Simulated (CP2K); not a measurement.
PbO (Litharge):

```
Pb O
1.0
     3.99000    0.00000    0.00000
     0.00000    3.99000    0.00000
     0.00000    0.00000    5.01000
Pb O
2 2
Direct
  0.50000 0.00000 0.76000
  0.00000 0.50000 0.24000
  0.50000 0.50000 0.00000
  0.00000 0.00000 0.00000
```

- Program: CP2K 2026.2
- Task: relaxation of cell and atoms
- Functional: LDA
- Potentials or basis: GTH_POTENTIALS Pb GTH-PADE-q4, O GTH-PADE-q6; DZVP-MOLOPT-PBE-GTH basis
- Density cutoff: 8163 eV
- k mesh: 5 × 5 × 4
- Occupations: fermi-dirac, width 0.05 eV
- Spin: no spin polarisation

At the start: pressure -4.8 GPa; volume 19.94 Å³/atom.

Q: How do energy, volume and symmetry change on relaxing?

A: Over 12 steps the energy falls by 19.0 meV/atom and the volume is 19.11 Å³/atom (-4.2 %); space group P4/nmm (No. 129, to 0.05 Å).

Step by step:
```tsv
step	energy change (eV)	largest force (eV/Å)	volume (Å³)
1	0.0000	0.8943	79.76
2	-0.0237	0.7086	79.44
3	-0.0687	0.1641	77.94
4	-0.0695	0.0974	77.98
5	-0.0709	0.0260	77.87
6	-0.0736	0.0664	77.41
7	-0.0755	0.0803	76.82
8	-0.0762	0.0291	76.47
9	-0.0762	0.0014	76.43
10	-0.0763	0.0089	76.43
11	-0.0763	0.0239	76.42
12	-0.0761	0.0239	76.42
```

Final structure:
```yaml
crystal:
  lattice:
    - [3.92078, 0.00000, 0.00000]
    - [0.00000, 3.92078, 0.00000]
    - [0.00000, 0.00000, 4.97135]
  atoms:
    - { symbol: Pb, position: [0.50000, 0.00000, 0.76541] }
    - { symbol: Pb, position: [0.00000, 0.50000, 0.23459] }
    - { symbol: O, position: [0.50000, 0.50000, 0.00000] }
    - { symbol: O, position: [0.00000, 0.00000, 0.00000] }
```

Caveat: the basis of atomic orbitals isn't converged, which shifts pressures, moduli and gaps.

Timing: the LDA cell relaxation behind this (4 atoms in its input) took 53 s (wall time) on 4 MPI ranks of Arm Neoverse V1. The command was `OMP_NUM_THREADS=1 mpirun -n 4 cp2k.psmp -i pbo_vcrelax.inp -o pbo_vcrelax.out`. The host was shared, so the time is rough.
